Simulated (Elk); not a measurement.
Crystal: KI.

```
CELL_PARAMETERS angstrom
0.00000 3.53277 3.53277
3.53277 0.00000 3.53277
3.53277 3.53277 0.00000
ATOMIC_POSITIONS crystal
I 0.50000 0.50000 0.50000
K 0.00000 0.00000 0.00000
```

Base run:

- Program: Elk 11.2.3 (patched build)
- Functional: TB-mBJ
- Potentials or basis: APW+lo
- rgkmax: 8
- k mesh: 7 × 7 × 7
- Occupations: fermi-dirac, width 0.05 eV
- Spin: no spin polarisation

Its results: band gap on the k mesh 5.84 eV, direct.

Problem. After a change of settings the same cell gave: band gap on the k mesh 3.61 eV, direct. Which change was it?
A. functional from TB-mBJ to LDA
B. functional from TB-mBJ to PBE; tasks from [0, 21] to [0]
C. functional from TB-mBJ to PBEsol

Solution. A.

Caveats: spin-orbit coupling is left out, which moves the levels of the heavy elements; this is a model potential without an energy functional, so only levels have meaning (some runs).

Not every run made on this cell is shown here.

Run times: 4 timed runs behind this (inputs of 2 atoms) needed 7.8 to 90 s of wall time each, on 4 threads of AMD EPYC 9R45 (Zen 5) or Arm Neoverse N1. The hosts were shared, so the times are rough.
